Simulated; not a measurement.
# Ni (Im-3m): notebook

Runs on Ni. Level: PBEsol. Tasks: single point.

Program: an electronic-structure code. These are calculated values, not measurements. Logs are shortened: lines on timing, memory, paths and dates and some standing lists are left out, and cuts for length are marked.

**1. The structure**

Symmetry: Im-3m, No. 229, cubic system. Conventional cell: a = 2.767 Å, b = 2.767 Å, c = 2.767 Å, α = 90.00°, β = 90.00°, γ = 90.00°. Around Ni (site symmetry m-3m) lie 8 Ni at 2.40 Å.

This isn't the form of Ni at room conditions, which is fcc.

**2. Single point, PBEsol**

File input.yaml:

```yaml
crystal:
  lattice:
    - [-1.38371547, 1.38371547, 1.38371547]
    - [1.38371547, -1.38371547, 1.38371547]
    - [1.38371547, 1.38371547, -1.38371547]
  atoms:
    - { symbol: Ni, position: [0.0, 0.0, 0.0] }
hamiltonian:
  xc: pbesol
  pseudopotentials: { kind: paw }
kpoints:
  mp_grid: { grid: [13, 13, 13] }
scf:
  occupations: { method: fermi_dirac, width: 0.05 }
output:
  forces: true
  stress: true
  eigenvalues: true
```

Potentials or basis: built-in PAW.

Command:

```
$ dft run input.yaml --threads 2 --pin off --max-ram 5632MiB --backend cpu --events-out ev --progress --plain --runs-dir out
```

Log:

```text
Warning: RAYON_NUM_THREADS=2 ignored (pool sized by the plan → 2); use --threads N
Engine: dft, aarch64-unknown-linux-gnu
Pseudopotentials: kind: paw
Pseudopotential: Ni, paw, valence charge 18, recommended cutoff 420 eV (normal), Ni.paw
Functional definition: PBEsol
  exchange = pbesol_x
  correlation = pbesol_c
Crystal: 1 atoms, lattice volume = 10.597 Å³
Basis set: ecut = 420 eV, 201 PW (Γ), exchange–correlation on 36×36×36 points (8 copies of the dense FFT grid, shifted against one another)
Bands: 13, of which v1, the nominal top of the filled ones, is band 9 counted from 1 (8 counted from 0)
Symmetry: 48 space group operations
Space group: Im-3m (ITA 229), of the structure as read, at distance tolerance 2.2e-5 Å
k-points: 84 of 2197
Non-local potential: Ni, projectors of the file, l = 0: 3, l = 1: 2, l = 2: 3, l = 3: 1
PAW form: soft (Blöchl's): semilocal exchange-correlation on the pseudo side does not see the compensation charge
PAW frozen core: Ni, regenerated for the run's functional, and the local potential with it (the file was generated under x = pbe(κ = 0.804, μ = 0.2195149727645171), c = pbe(β = 0.06672455060314922))
PAW one-centre angular grid: Ni, 590 points (default); XC on 64 Gauss nodes
Initial density: superposition of atomic densities (neutral atoms: chi_scale 0, normalization atom), corrected by the library's trained network
Initial wavefunctions: pseudopotential atomic-orbital guess
Functional: x = pbesol(κ = 0.804, μ = 0.12345679012345678), c = pbesol(β = 0.046)
SCF iter   1: F=—  HF=-5804.868821 eV  |F-HF|=—  |Δ(HF+E_count)|=         —  Δρ=2.64e-2  dr2=3.84e-2  ethr=1.77e-3  ⟨swp⟩=5.7  Hψ=5902  notcnv=0
preconditioner: auto → none  [metal: Δε(μ)=0.042 eV  Ē_g=14.259 eV  σ=0.050 eV  W_gap=0.20  n_scr=0 (ndim 8)  ℏωp=36.1 eV  f_vac=0.000  D(μ)=1.97/eV (n_scr^D=42)]
SCF iter   2: F=—  HF=-5804.860784 eV  |F-HF|=—  |Δ(HF+E_count)|=   8.04e-3  Δρ=3.44e-3  dr2=6.10e-4  ethr=2.13e-4  ⟨swp⟩=2.0  Hψ=2067  notcnv=0
SCF iter   3: F=—  HF=-5804.860841 eV  |F-HF|=—  |Δ(HF+E_count)|=   5.73e-5  Δρ=6.45e-4  dr2=1.41e-5  ethr=3.39e-6  ⟨swp⟩=2.0  Hψ=1434  notcnv=0
SCF iter   4: F=—  HF=-5804.860867 eV  |F-HF|=—  |Δ(HF+E_count)|=   2.61e-5  Δρ=1.56e-4  dr2=1.39e-6  ethr=7.82e-8  ⟨swp⟩=2.3  Hψ=1812  notcnv=0
iter 5 did not close the SCF: its close was put off for the readings that it lacked (scf_convergence_deferred on its scf_iter line)
SCF iter   5: F=-5804.860867 eV  HF=-5804.860867 eV  |F-HF|=8.32e-9  |Δ(HF+E_count)|=   2.32e-7  Δρ=1.48e-5  dr2=1.29e-8  ethr=7.75e-9  ⟨swp⟩=2.3  Hψ=1499  notcnv=0
SCF iter   6: F=-5804.860867 eV  HF=-5804.860867 eV  |F-HF|=1.00e-11  |Δ(HF+E_count)|=   1.44e-9  Δρ=4.78e-7  dr2=1.34e-11  ethr=7.15e-11  ⟨swp⟩=2.5  Hψ=3796  notcnv=0
SCF 1 converged in 6 iterations: F = -5804.860867 eV  dr2 = 1.34e-11
SCF converged after 6 iterations
Free energy (F): -5804.860867 eV
Harris-Foulkes:  -5804.860867 eV  (|F-HF|=1.00e-11)
Internal energy: -5804.844492 eV  (E = F + TS)
E sigma→0 (E₀):  -5804.852679 eV
Entropy (-TS):   -0.016375 eV (-16.375 meV/atom)
Fermi energy:    18.405096 eV
--- Per-component energies (eV) ---
  E_band       = -275.036079
  E_kinetic    = 283.160055
  E_local      = -3393.723232  (includes V_loc(G=0)·N_el)
  E_nonlocal   = 636.864402
  E_hartree    = 1415.875186
  E_xc         = -84.598353
  E_vxc        = -109.489584  (∫ρ·V_xc dr)
  E_paw        = -1595.011935  (= ΣΔE_a)
  E_vpaw       = -523.598454  (= ΣTr[D̂ρ^β])
  E_aug_tail   = 0.000633  (compensation charges beyond the density's cutoff)
  E_ewald      = -3067.608538
  E_core_change = 0.197289  (= ΣΔE_core)
  E_smearing   = -0.016375  (= −TS)
  E_closure    = -0.000000  (closes the sum)
  Σ components = -5804.860867   (vs F -5804.860867, Δ=0.00e0)
--- Forces (eV/Å), atoms counted from 1 ---
  atom   1  Ni     0.00000000     0.00000000     0.00000000
  max |Σ_I F_I| component: 9.04e-32 eV/Å
--- Stress (GPa, compression-positive) ---
       -4.450528       0.000000      -0.000000
        0.000000      -4.450528      -0.000000
        0.000000       0.000000      -4.450528
  P = ⅓ Tr σ = -4.4505 GPa (-44.505 kbar)
--- Band table (eV; the first three rows and the last of 84) ---
  k-point 0: bands = ["-84.3207", "-44.7160", "-44.7160", "-44.7160", "9.2462", "16.4012", "16.4012", "16.4012", "17.8236", "17.8236", "44.8766", "44.8766", "44.8766"]
  k-point 1: bands = ["-84.3183", "-44.7307", "-44.7210", "-44.7159", "9.4959", "16.3409", "16.3948", "16.5195", "17.7639", "17.8286", "43.0202", "44.4036", "44.5666"]
  k-point 2: bands = ["-84.3115", "-44.7714", "-44.7351", "-44.7157", "10.2229", "16.1759", "16.3512", "16.8572", "17.6470", "17.8451", "39.3551", "42.8851", "43.9314"]
  k-point 83: bands = ["-84.2467", "-44.9025", "-44.9003", "-44.9003", "14.2949", "14.3054", "18.4793", "18.4793", "18.5416", "27.3693", "28.5247", "28.5248", "34.3755"]
```

It took 0.73 s on 2 threads of Arm Neoverse V1, shared host; peak memory 0.26 GiB.

What came out:

```yaml
Free_energy: -5804.8609 eV
Pressure: -4.5 GPa
Band_gap_on_the_k_mesh: none (metal or under the smearing width)
```

Caveat: the run has no spin polarisation; the PAW data sets come from PBE, with cores solved anew for the run's functional, which leaves a small shift of forces and pressure.

**3. Single point, PBEsol, collinear spin, ferromagnetic start**

Edit input.yaml of step 2 so:

```diff
@@ -6,3 +6,3 @@
   atoms:
-    - { symbol: Ni, position: [0.0, 0.0, 0.0] }
+    - { symbol: Ni, position: [0.0, 0.0, 0.0], spin: 1.0 }
 hamiltonian:
@@ -10,2 +10,4 @@
   pseudopotentials: { kind: paw }
+magnetization:
+  spin_polarized: true
 kpoints:
```

Potentials or basis: built-in PAW.

Command:

```
$ dft run input.yaml --threads 2 --pin off --max-ram 5632MiB --backend cpu --events-out ev --progress --plain --runs-dir out
```

It took 1.9 s on 2 threads of Arm Neoverse V1, shared host; peak memory 0.28 GiB.

The run converged. Its results:

```
Free energy            : -5804.8719 eV
Pressure               : -2.4 GPa
Band gap on the k mesh : none (metal or under the smearing width)
Net moment             : 0.59 μB per cell
Absolute moment        : 0.65 μB per cell
Site moments           : Ni +0.62 μB
```

Levels at points of the mesh, in eV from the Fermi level:
Spin up:
```
           k point  band 7  band 8  band 9  band 10  band 11  band 12
(0.00, 0.00, 0.00)   -2.38   -2.38   -0.92    -0.92    26.46    26.46
```
Spin down:
```tsv
k point	band 6	band 7	band 8	band 9	band 10	band 11	band 12	band 13
(0.00, 0.00, 0.00)	-1.70	-1.70	-1.70	-0.36	-0.36	26.40	26.40	26.40
```

Caveat: the PAW data sets come from PBE, with cores solved anew for the run's functional, which leaves a small shift of forces and pressure.

**4. Single point, PBEsol, collinear spin, random start**

Edit input.yaml of step 3 so:

```diff
@@ -6,3 +6,3 @@
   atoms:
-    - { symbol: Ni, position: [0.0, 0.0, 0.0], spin: 1.0 }
+    - { symbol: Ni, position: [0.0, 0.0, 0.0], spin: 0.83 }
 hamiltonian:
@@ -20 +20,5 @@
   eigenvalues: true
+  write_density: true
+  write_potential: true
+  elf: true
+  volumetric_format: npy
```

Potentials or basis: built-in PAW.

Command:

```
$ dft run input.yaml --threads 2 --pin off --max-ram 5632MiB --backend cpu --events-out ev --progress --plain --runs-dir out
```

Log:

```text
Warning: RAYON_NUM_THREADS=2 ignored (pool sized by the plan → 2); use --threads N
Engine: dft, aarch64-unknown-linux-gnu
Pseudopotentials: kind: paw
Pseudopotential: Ni, paw, valence charge 18, recommended cutoff 420 eV (normal), Ni.paw
Functional definition: PBEsol
  exchange = pbesol_x
  correlation = pbesol_c
Crystal: 1 atoms, lattice volume = 10.597 Å³
Basis set: ecut = 420 eV, 201 PW (Γ), exchange–correlation on 36×36×36 points (8 copies of the dense FFT grid, shifted against one another)
Bands: 14, of which v1, the nominal top of the filled ones, is band 9 counted from 1 (8 counted from 0)
Symmetry: 48 space group operations
Space group: Im-3m (ITA 229), of the structure as read, at distance tolerance 2.2e-5 Å
Magnetic group: BNS 229.140 (UNI 1642), of the structure as read, at distance tolerance 2.2e-5 Å
k-points: 84 of 2197
Non-local potential: Ni, projectors of the file, l = 0: 3, l = 1: 2, l = 2: 3, l = 3: 1
PAW form: soft (Blöchl's): semilocal exchange-correlation on the pseudo side does not see the compensation charge
PAW frozen core: Ni, regenerated for the run's functional, and the local potential with it (the file was generated under x = pbe(κ = 0.804, μ = 0.2195149727645171), c = pbe(β = 0.06672455060314922))
PAW one-centre angular grid: Ni, 590 points (default); XC on 64 Gauss nodes
Initial density: superposition of atomic densities (chi_scale 0.1, normalization cell)
Starting moments: Σ|m| = 0.83 μB on 1 of 1 site
Initial wavefunctions: pseudopotential atomic-orbital guess
Functional: x = pbesol(κ = 0.804, μ = 0.12345679012345678), c = pbesol(β = 0.046)
SCF iter   1: F=—  HF=-5804.141895 eV  |F-HF|=—  |Δ(HF+E_count)|=         —  Δρ=6.43e-2 (↑5.68e-2 ↓6.43e-2)  dr2=9.28e-1  dr2_m=3.83e-3  M=0.724 μB ∫|m|=0.756 μB  β_m=0.30  ethr=3.10e-3  ⟨swp⟩=5.7  Hψ=12264  notcnv=0
Mixer restart at iter 1: flushing history
preconditioner: auto → none  [metal: Δε(μ)=0.004 eV  Ē_g=16.290 eV  σ=0.050 eV  W_gap=0.02  n_scr=0 (ndim 8)  ℏωp=36.1 eV  f_vac=0.000  D(μ)=2.71/eV (n_scr^D=54)]
SCF iter   2: F=—  HF=-5803.925527 eV  |F-HF|=—  |Δ(HF+E_count)|=   2.16e-1  Δρ=4.67e-2 (↑3.65e-2 ↓4.67e-2)  dr2=3.35e-1  dr2_m=8.02e-3  M=0.657 μB ∫|m|=0.699 μB  β_m=0.24  ethr=3.10e-3  ⟨swp⟩=2.8  Hψ=5245  notcnv=0  defer=68
SCF iter   3: F=—  HF=-5804.109425 eV  |F-HF|=—  |Δ(HF+E_count)|=   1.84e-1  Δρ=1.94e-2 (↑1.05e-2 ↓1.94e-2)  dr2=2.74e-2  dr2_m=6.10e-3  M=0.657 μB ∫|m|=0.699 μB  β_m=0.62  ethr=1.86e-3  ⟨swp⟩=2.6  Hψ=4034  notcnv=0  defer=67
SCF iter   4: F=—  HF=-5804.780959 eV  |F-HF|=—  |Δ(HF+E_count)|=   6.72e-1  Δρ=2.23e-2 (↑1.74e-2 ↓2.23e-2)  dr2=9.52e-2  dr2_m=1.15e-3  M=0.624 μB ∫|m|=0.676 μB  β_m=0.62  ethr=1.52e-4  ⟨swp⟩=2.8  Hψ=4797  notcnv=0  defer=73
SCF iter   5: F=—  HF=-5804.855009 eV  |F-HF|=—  |Δ(HF+E_count)|=   7.40e-2  Δρ=1.28e-2 (↑5.47e-3 ↓1.28e-2)  dr2=1.97e-2  dr2_m=1.76e-3  M=0.608 μB ∫|m|=0.663 μB  β_m=0.60  ethr=1.52e-4  ⟨swp⟩=2.6  Hψ=4618  notcnv=0  defer=79
SCF iter   6: F=—  HF=-5804.871903 eV  |F-HF|=—  |Δ(HF+E_count)|=   1.69e-2  Δρ=4.81e-3 (↑2.30e-3 ↓4.81e-3)  dr2=4.86e-4  dr2_m=1.20e-3  M=0.595 μB ∫|m|=0.650 μB  β_m=0.80  ethr=1.09e-4  ⟨swp⟩=2.2  Hψ=3945  notcnv=0  defer=81
SCF iter   7: F=—  HF=-5804.871937 eV  |F-HF|=—  |Δ(HF+E_count)|=   3.37e-5  Δρ=2.46e-3 (↑1.04e-3 ↓2.46e-3)  dr2=1.58e-4  dr2_m=2.86e-4  M=0.592 μB ∫|m|=0.647 μB  β_m=0.90  ethr=2.70e-6  ⟨swp⟩=1.4  Hψ=3068  notcnv=0  defer=81
SCF iter   8: F=—  HF=-5804.871894 eV  |F-HF|=—  |Δ(HF+E_count)|=   4.27e-5  Δρ=1.61e-4 (↑5.12e-5 ↓1.61e-4)  dr2=3.01e-6  dr2_m=3.19e-7  M=0.590 μB ∫|m|=0.645 μB  β_m=0.95  ethr=8.78e-7  ⟨swp⟩=1.5  Hψ=2785  notcnv=0  defer=81
SCF iter   9: F=—  HF=-5804.871896 eV  |F-HF|=—  |Δ(HF+E_count)|=   1.34e-6  Δρ=5.68e-5 (↑2.47e-5 ↓5.68e-5)  dr2=4.11e-7  dr2_m=2.58e-8  M=0.590 μB ∫|m|=0.645 μB  β_m=0.98  ethr=1.67e-8  ⟨swp⟩=2.2  Hψ=3244  notcnv=0  defer=81
SCF iter  10: F=—  HF=-5804.871896 eV  |F-HF|=—  |Δ(HF+E_count)|=  6.67e-10  Δρ=3.44e-6 (↑3.44e-6 ↓2.20e-6)  dr2=1.89e-9  dr2_m=5.58e-11  M=0.590 μB ∫|m|=0.645 μB  β_m=0.99  ethr=2.28e-9  ⟨swp⟩=2.1  Hψ=3048  notcnv=0  defer=81
SCF iter  11: F=-5804.871896 eV  HF=-5804.871896 eV  |F-HF|=4.27e-11  |Δ(HF+E_count)|=  9.00e-11  Δρ=4.78e-7 (↑4.78e-7 ↓4.78e-7)  dr2=6.10e-11  dr2_m=3.05e-14  M=0.590 μB ∫|m|=0.645 μB  ethr=1.05e-11  ⟨swp⟩=6.6  Hψ=12519  notcnv=0
SCF 1 converged in 11 iterations: F = -5804.871896 eV  dr2 = 6.10e-11
SCF converged after 11 iterations
Magnetization: 0.5904 μB (9.2952 up, 8.7048 down)
Absolute magnetization: 0.6460 μB (∫|ρ↑−ρ↓|, with the PAW one-centre terms)
Spin contamination: 0.0048 ħ² per cell (⟨S²⟩ above its minimum at these occupations)
Per-site moments (μB) at R_I (Å): [(0.6162605648205518, 0.9886245176193575)]
Free energy (F): -5804.871896 eV
Harris-Foulkes:  -5804.871896 eV  (|F-HF|=4.27e-11)
Internal energy: -5804.856738 eV  (E = F + TS)
E sigma→0 (E₀):  -5804.864317 eV
Entropy (-TS):   -0.015158 eV (-15.158 meV/atom)
Fermi energy:    18.449398 eV
--- Per-component energies (eV) ---
  E_band       = -275.179352
  E_kinetic    = 283.003725
  E_local      = -3393.360577  (includes V_loc(G=0)·N_el)
  E_nonlocal   = 636.852264
  E_hartree    = 1415.595084
  E_xc         = -84.598449
  E_vxc        = -109.489249  (∫ρ·V_xc dr)
  E_paw        = -1594.938172  (= ΣΔE_a)
  E_vpaw       = -523.376913  (= ΣTr[D̂ρ^β])
  E_aug_tail   = 0.000638  (compensation charges beyond the density's cutoff)
  E_ewald      = -3067.608538
  E_core_change = 0.197289  (= ΣΔE_core)
  E_smearing   = -0.015158  (= −TS)
  E_closure    = -0.000000  (closes the sum)
  Σ components = -5804.871896   (vs F -5804.871896, Δ=0.00e0)
--- Forces (eV/Å), atoms counted from 1 ---
  atom   1  Ni     0.00000000     0.00000000     0.00000000
  max |Σ_I F_I| component: 1.73e-31 eV/Å
--- Stress (GPa, compression-positive) ---
       -2.435113      -0.000000      -0.000000
       -0.000000      -2.435113       0.000000
       -0.000000       0.000000      -2.435113
  P = ⅓ Tr σ = -2.4351 GPa (-24.351 kbar)
--- Band table (eV; the first three rows and the last of 168) ---
  k-point 0 ↑: bands = ["-84.6997", "-45.0870", "-45.0870", "-45.0870", "9.2413", "16.0655", "16.0655", "16.0655", "17.5343", "17.5343", "44.9088", "44.9088", "44.9088", "49.7943"]
  k-point 1 ↑: bands = ["-84.6973", "-45.1015", "-45.0920", "-45.0869", "9.4908", "16.0071", "16.0607", "16.1818", "17.4761", "17.5390", "43.0212", "44.4279", "44.5799", "48.4573"]
  k-point 2 ↑: bands = ["-84.6906", "-45.1416", "-45.1059", "-45.0867", "10.2163", "15.8474", "16.0266", "16.5137", "17.3593", "17.5549", "39.3157", "42.8947", "43.9120", "45.7067"]
  k-point 83 ↓: bands = ["-83.8685", "-44.5357", "-44.5334", "-44.5334", "14.4735", "14.4862", "18.8664", "18.8664", "18.9327", "27.4088", "28.5559", "28.5559", "34.4594", "35.0826"]
```

rho_z.tsv:

```text
# z_ang	rho[e/angstrom^3]	rho_spin[e/angstrom^3]
# format = dft-planar-average/11
# lattice	-1.383715470	1.383715470	1.383715470
# lattice	1.383715470	-1.383715470	1.383715470
# lattice	1.383715470	1.383715470	-1.383715470
# sites	1
# site	28	0.000000000	0.000000000	0.000000000
0.000000	4.518776e0	1.765244e-1
0.133148	4.127846e0	1.585192e-1
0.266296	3.182237e0	1.164351e-1
0.399444	2.142219e0	7.268754e-2
0.532592	1.331562e0	4.027909e-2
0.665740	8.201817e-1	2.000888e-2
[... 10 lines left out ...]
2.130369	3.182237e0	1.164351e-1
2.263517	4.127846e0	1.585192e-1
```

Wall time 2.4 s (2 threads of Arm Neoverse V1, shared host); peak memory 0.28 GiB.

Results:

- Free energy: -5804.8719 eV
- Pressure: -2.4 GPa
- Band gap on the k mesh: none (metal or under the smearing width)
- Net moment: 0.59 μB per cell
- Absolute moment: 0.65 μB per cell
- Site moments: Ni +0.62 μB

Caveat: the PAW data sets come from PBE, with cores solved anew for the run's functional, which leaves a small shift of forces and pressure.

**5. Single point, PBEsol, collinear spin, ferromagnetic start**

Edit input.yaml of step 4 so:

```diff
@@ -6,3 +6,3 @@
   atoms:
-    - { symbol: Ni, position: [0.0, 0.0, 0.0], spin: 0.83 }
+    - { symbol: Ni, position: [0.0, 0.0, 0.0], spin: 2.5 }
 hamiltonian:
@@ -20,5 +20 @@
   eigenvalues: true
-  write_density: true
-  write_potential: true
-  elf: true
-  volumetric_format: npy
```

Command:

```
$ dft run input.yaml --threads 2 --pin off --max-ram 5632MiB --backend cpu --events-out ev --progress --plain --runs-dir out
```

It took 2 s on 2 threads of Arm Neoverse V1, shared host; peak memory 0.28 GiB.

It converged, with:

* Free energy: -5804.8719 eV
* Pressure: -2.4 GPa
* Band gap on the k mesh: none (metal or under the smearing width)
* Net moment: 0.59 μB per cell
* Absolute moment: 0.65 μB per cell
* Site moments: Ni +0.62 μB

Levels at points of the mesh, in eV from the Fermi level:
Spin up:
```tsv
k point	band 7	band 8	band 9	band 10	band 11	band 12
(0.00, 0.00, 0.00)	-2.38	-2.38	-0.92	-0.92	26.46	26.46
```
Spin down:
```tsv
k point	band 6	band 7	band 8	band 9	band 10	band 11	band 12	band 13
(0.00, 0.00, 0.00)	-1.70	-1.70	-1.70	-0.36	-0.36	26.40	26.40	26.40
```

Caveat: the PAW data sets come from PBE, with cores solved anew for the run's functional, which leaves a small shift of forces and pressure.

**6. Summary**

| spin | gap on the mesh (eV) | pressure (GPa) | moment (μB) |
| --- | --- | --- | --- |
| off | none | -4.5 | - |
| collinear, ferromagnetic start | none | -2.4 | 0.59 |
| collinear, random start | none | -2.4 | 0.59 |

Alike in all rows: task single point; level PBEsol; potentials or basis built-in PAW; cell as given; k mesh 13 × 13 × 13; cutoff (eV) 420; smearing fermi-dirac 0.05 eV.

Every run on the cell as given and a fine mesh finds a metal.

Caveats: the PAW data sets come from PBE, with cores solved anew for the run's functional, which leaves a small shift of forces and pressure.

Absolute energies hang on the potentials; compare differences alone.
